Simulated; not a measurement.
The system is TiNi.

```
Ni Ti
1.0
     3.82195    0.00000    0.00000
     0.00000    3.82195    0.00000
     0.00000    0.00000    3.63625
Ni Ti
2 2
Cartesian
  0.0000 0.0000 0.0000
  1.9110 1.9110 0.0000
  1.9110 0.0000 1.8879
  0.0000 1.9110 1.7483
```

The cell comes from a database or a generator and needn't be the stable form of this composition.

Program: an electronic-structure code. Alike in all runs: task band structure; potentials or basis all-electron LAPW, scalar-relativistic; spin collinear, ferromagnetic start; cell as given; k mesh 7 × 7 × 7; cutoff (eV) 258; smearing fermi-dirac 0.05 eV; basis error allowed 0.002 eV/atom.

Task: Order these runs on this cell by their pressure, lowest first.
A. level r2SCAN
B. level PBEsol
C. level LDA

Result: C (-10.9 GPa), B (-5.2 GPa), A (-1.4 GPa).

Caveats: the starting moments weren't kept (some runs).

Wall-clock times with 4 atoms in the input: LDA band structure, 30 s; PBEsol band structure, 34 s; r2SCAN band structure, 44 s. They ran on 4 threads of Arm Neoverse V1. Each time covers all that its run computed. The hosts were shared, and the program was a development build.
